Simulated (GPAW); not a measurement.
# Cu2O (Cuprite) (Pn-3m) in GPAW: notebook, part 2 of 2

GPAW 26.7.0. Earlier steps stand in the parts before.

## (4) Equation of state, RPBE+D3(BJ)

The input, run.py:

```python
from ase.calculators.mixing import SumCalculator
from ase.eos import EquationOfState
from ase.io import Trajectory
from ase.spacegroup import crystal
from ase.units import GPa
from dftd3.ase import DFTD3
from gpaw import GPAW, PW

# Cu 4b
# O 2a
atoms = crystal(['Cu', 'O'],
                basis=[[0.75, 0.25, 0.75],
                       [0.5, 0.5, 0.5]],
                spacegroup=224, setting=1,  # Pn-3m
                cellpar=[4.26, 4.26, 4.26, 90.0, 90.0, 90.0],
                primitive_cell=True)

traj = Trajectory('eos.traj', 'w')
volumes, energies = [], []
for x in [0.94, 0.96, 0.98, 1.0, 1.02, 1.04, 1.06]:
    a = atoms.copy()
    a.set_cell(atoms.cell * x**(1 / 3), scale_atoms=True)
    calc = GPAW(mode=PW(800),
                xc='RPBE',
                kpts={'size': (5, 5, 5), 'gamma': True},
                occupations={'name': 'fermi-dirac', 'width': 0.05},
                nbands=51,
                convergence={'density': 1e-05, 'energy': 1e-05},
                maxiter=150,
                txt=f'eos-{x:.2f}.txt')
    a.calc = SumCalculator([calc, DFTD3(method='rpbe', damping='d3bj')])
    energies.append(a.get_potential_energy())
    volumes.append(a.get_volume())
    p = -a.get_stress()[:3].mean() / GPa
    calc.write(f'eos-{x:.2f}.gpw')
    traj.write(a)
    print(f'{x:.2f} {volumes[-1]:10.4f} A^3 {energies[-1]:14.6f} eV {p:9.3f} GPa', flush=True)

v0, e0, B = EquationOfState(volumes, energies, eos='birchmurnaghan').fit()
print(f'V0 = {v0:.4f} A^3, E0 = {e0:.6f} eV, B0 = {B / GPa:.2f} GPa')
```

Potentials or basis: the program's PAW data sets (release 1.2.1) made for this functional, pw.

The run is started by

```
$ OMP_NUM_THREADS=1 python run.py
```

The program printed:

```text
__  _  _
 | _ |_)|_||  |
 |__||  | ||/\| - 26.7.0

Input parameters:
  mode=PW(ecut=800.0),
  convergence={'density': 1e-05, 'energy': 1e-05},
  kpts=MonkhorstPack(size=(5, 5, 5), gamma=True),
  maxiter=150,
  nbands=51,
  occupations=Occupations(name='fermi-dirac', width=0.05),
  xc=XC(name='RPBE')

Diagonalizing LCAO Hamiltonian
Converting LCAO to pw mode
    .---------.
   /|         |
  / | Cu      |
 *  |         |
 |  |  O CuCu |
 |  .---------.
 | /Cu       /
 |/         /
 O---------*

Atoms  # Å, Bohr magnetons
|   | symbol |        x |        y |        z |    initial magnetic moments |
|---|--------|----------|----------|----------|-----------------------------|
| 0 |     Cu | 3.129778 | 1.043259 | 3.129778 | ( 0.0000,  0.0000,  0.0000) |
| 1 |     Cu | 1.043259 | 3.129778 | 3.129778 | ( 0.0000,  0.0000,  0.0000) |
| 2 |     Cu | 1.043259 | 1.043259 | 1.043259 | ( 0.0000,  0.0000,  0.0000) |
| 3 |     Cu | 3.129778 | 3.129778 | 1.043259 | ( 0.0000,  0.0000,  0.0000) |
| 4 |      O | 2.086518 | 2.086518 | 2.086518 | ( 0.0000,  0.0000,  0.0000) |
| 5 |      O | 0.000000 | 0.000000 | 0.000000 | ( 0.0000,  0.0000,  0.0000) |
[... 183 lines left out ...]
Energy contributions relative to reference atoms: (reference = -184194.475810)

Energy contributions:
  Kinetic:           6.083354
  Coulomb:         -12.772693
  Zero:              0.795190
  External:          0.000000
  Xc:              -18.353141
  Entropy:          -0.000028
  Spinorbit:         0.000000
  ----------------------------
  Free energy:     -24.247318
  Extrapolated:    -24.247304

dipole moment: (-11.701727, -11.701727, -11.701727)  # |e|*Ang

Fermi level: 6.665
Eigenvalues  # (at kpt = [0.000, 0.000, 0.000])
| band index |      eig [eV] | occ [0-2] |
|------------|---------------|-----------|
|          0 |       -14.458 |     2.000 |
|        ... |               |           |
|         20 |         4.327 |     2.000 |
|         21 |         4.327 |     2.000 |
|         22 |         4.539 |     2.000 |
|         23 |         4.539 |     2.000 |
|         24 |         4.539 |     2.000 |
|         25 |         6.279 |     1.999 |
[... 8 lines left out ...]
|         34 |        15.820 |     0.000 |
|         35 |        15.820 |     0.000 |
|        ... |               |           |
|         50 |        30.363 |     0.000 |

Gap: 0.695 eV
Transition (v -> c):
  (s=0, k=0, n=27, [0.00, 0.00, 0.00]) -> (s=0, k=0, n=28, [0.00, 0.00, 0.00])
No difference between direct/indirect transitions

Stress tensor  # eV/Ang^3
|         x |         y |         z |
|-----------|-----------|-----------|
| -0.127328 |  0.000000 |  0.000000 |
|  0.000000 | -0.127328 | -0.000000 |
|  0.000000 | -0.000000 | -0.127328 |

# Writing to eos-0.94.gpw (mode='')
```

stdout:

```text
0.94    72.6702 A^3     -32.883580 eV    -3.734 GPa
0.96    74.2164 A^3     -32.839634 eV    -6.679 GPa
0.98    75.7626 A^3     -32.768785 eV    -9.273 GPa
1.00    77.3088 A^3     -32.674634 eV   -11.549 GPa
1.02    78.8550 A^3     -32.559529 eV   -13.550 GPa
1.04    80.4011 A^3     -32.425771 eV   -15.304 GPa
1.06    81.9473 A^3     -32.276522 eV   -16.834 GPa
<dir> UserWarning: The minimum volume of your fit is not in your volumes.  You may not have a minimum in your dataset!
  warnings.warn(
V0 = 71.2592 A^3, E0 = -32.897229 eV, B0 = 162.75 GPa
```

eos-0.98.txt:

```text
SCF iterations
|iter     | |      energy | eigst |  dens |
|---------|-|-------------|-------|-------|
|iter:   1| |  -30.581769 | +0.40 |       |
|iter:   2| |  -28.241226 | -1.55 | -0.98 |
|iter:   3| |  -24.649413 | -1.16 | -1.08 |
|iter:   4| |  -24.599321 | -2.99 | -1.72 |
|iter:   5| |  -24.582443 | -3.40 | -1.88 |
[... 47 lines left out ...]
|        ... |               |           |
|         50 |        29.342 |     0.000 |

Gap: 0.595 eV
Transition (v -> c):
  (s=0, k=0, n=27, [0.00, 0.00, 0.00]) -> (s=0, k=0, n=28, [0.00, 0.00, 0.00])
No difference between direct/indirect transitions

Stress tensor  # eV/Ang^3
|         x |         y |         z |
|-----------|-----------|-----------|
| -0.082535 |  0.000000 |  0.000000 |
|  0.000000 | -0.082535 |  0.000000 |
|  0.000000 |  0.000000 | -0.082535 |

# Writing to eos-0.98.gpw (mode='')
```

Results:

* Equilibrium volume: 11.88 Å³/atom (rough: see the caveat)
* Bulk modulus: 163 GPa (rough)

Energy against volume, from the lowest point:
```tsv
volume (Å³/atom)	energy (meV/atom)
12.112	0.00
12.369	7.32
12.627	19.13
12.885	34.82
13.142	54.00
13.400	76.29
13.658	101.15
```

Caveat: with these Cu and Au data sets, volumes or pressures lay over 1.5 % or 2 GPa off other programs in two to four cells of ten; the minimum lies near or beyond the end of the volumes run; the run has no spin polarisation.

## (5) How close it comes

Step 2. A measured gap of Cu2O is 2.17 eV (direct; quoted in “Importance of surface oxygen vacancies for ultrafast hot carrier relaxation and transport in Cu2O”, 2021, arxiv:2103.03167); the calculated 0.58 eV misses it by -1.59 eV. So large a miss can be the level of theory's own, or it may mean another phase, state or a wrong row. The value is that of vdW-DF-cx, without temperature or zero-point motion.
